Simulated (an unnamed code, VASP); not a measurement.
One calculation of Tl3Cl, two programs

Contents of INCAR:

```
SYSTEM = Tl3Cl
PREC = Accurate ; ENCUT = 520
EDIFF = 1E-6 ; ISMEAR = -1
SIGMA = 0.05 ; LREAL = .False.
LASPH = .True. ; NELM = 60
ALGO = Fast ; ISIF = 2
LWAVE = .False. ; LCHARG = .True.
GGA = PE ; LELF = .True.
LVHAR = .True. ; NBANDS = 31
```

The input KPOINTS:

```
regular mesh
0
Gamma
  5 5 5
  0 0 0
```

Contents of POSCAR:

```
Tl3Cl
1.0
    4.9229146529      0.0000000000      0.0000000000
    0.0000000000      4.9229146529      0.0000000000
    0.0000000000      0.0000000000      4.9229146529
Tl Cl
3 1
Direct
    0.0000000000      0.5000000000      0.5000000000
    0.5000000000      0.0000000000      0.5000000000
    0.5000000000      0.5000000000      0.0000000000
    0.0000000000      0.0000000000      0.0000000000
```

Input for the unnamed code:

```yaml
crystal:
  lattice:
    - [4.922914652943621, 0.0, 0.0]
    - [0.0, 4.922914652943621, 0.0]
    - [0.0, 0.0, 4.922914652943621]
  atoms:
    - { symbol: Tl, position: [0.0, 0.5, 0.5] }
    - { symbol: Tl, position: [0.5, 0.0, 0.5] }
    - { symbol: Tl, position: [0.5, 0.5, 0.0] }
    - { symbol: Cl, position: [0.0, 0.0, 0.0] }
basis:
  ecutwfc: 450.0
kpoints:
  mp_grid:
    grid: [5, 5, 5]
hamiltonian:
  xc: pbe
scf:
  occupations:
    method: fermi_dirac
    width: 0.05
output:
  stress: true
```

The cell comes from a database or a generator and needn't be the stable form of this composition.

Alike in both runs: task single point; functional PBE; k mesh 5 × 5 × 5; occupations fermi-dirac, width 0.05 eV; no spin polarisation.

|  | VASP | unnamed code |
| --- | --- | --- |
| version | VASP 6.6.1 | unnamed code |
| potentials or method | VASP PAW PBE potentials, release 64 (Tl_d, Cl) | plane waves, PAW |
| plane-wave cutoff (eV) | 520 | 450 |
| valence electrons in the cell | 46 | 46 |

```csv
,VASP,unnamed code,unnamed code less VASP
pressure (GPa),1.0,1.1,+0.06
```

The runs have no spin-orbit coupling, so splittings on Tl are missing.
